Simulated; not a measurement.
Runs of the program on TiPd. The structure is cubic, space group Pm-3m (No. 221). Conventional cell: a = 3.180 Å, b = 3.180 Å, c = 3.180 Å, α = 90.00°, β = 90.00°, γ = 90.00°. Pd (site symmetry m-3m) is surrounded by 8 Ti at 2.75 Å. Around Ti (site symmetry m-3m) lie 8 Pd at 2.75 Å.

```csv
task,level,cell,k mesh,target pressure (GPa),mesh quality,gap on the mesh (eV),pressure (GPa),relaxed volume (Å³/atom)
projected density of states,PBEsol,as given,5 × 5 × 5,-,coarse,none,-6.1,-
relaxation of cell and atoms,PBEsol+D4,relaxed,8 × 8 × 8,-,not flagged,none,0.0,15.21
relaxation of cell and atoms,PBEsol,relaxed to 2 GPa,8 × 8 × 8,2,not flagged,none,2.0,-
relaxation of cell and atoms,PBEsol,relaxed,8 × 8 × 8,-,not flagged,none,0.0,(a)
projected density of states,HSE06,as given,5 × 5 × 5,-,coarse,none,-2.8,-
```

Alike in all rows: potentials or basis built-in PAW; no spin polarisation; cutoff (eV) 420; smearing fermi-dirac 0.05 eV.

**Question.** Estimate the missing entries.

**Answer.** (a) 15.38.

Caveats: some runs use coarse meshes; the PAW data sets come from PBE, with cores solved anew for the run's functional, which leaves a small shift of forces and pressure; the plane-wave basis is chosen anew once the cell has moved, so the energies of steps on either side of that aren't comparable (some runs); the density of states is complete only up to the lowest level of the last band computed (some runs); pairwise dispersion overbinds metals, which lowers pressure and volume (some runs); the thresholds are loose for stress (some runs).

A k mesh can miss the band edges, and the runs leave out spin-orbit coupling on Pd.

A gap of «none» marks a metal or a gap under the smearing width.

Cost: 5 timed runs behind this (inputs of 2 atoms) took 1 to 17 s of wall time each (median 4 s), on 2 threads of Arm Neoverse V1 or Arm Neoverse V2. Of these: PBEsol cell relaxation (2 runs), 4 s each; PBEsol+D4 cell relaxation, 4.5 s. Launch command: `dft run input.yaml --threads 2 --pin off --max-ram 5632MiB --backend cpu --events-out ev --progress --plain --runs-dir out`. This isn't a like-for-like benchmark. The hosts were shared, and the program was a development build.
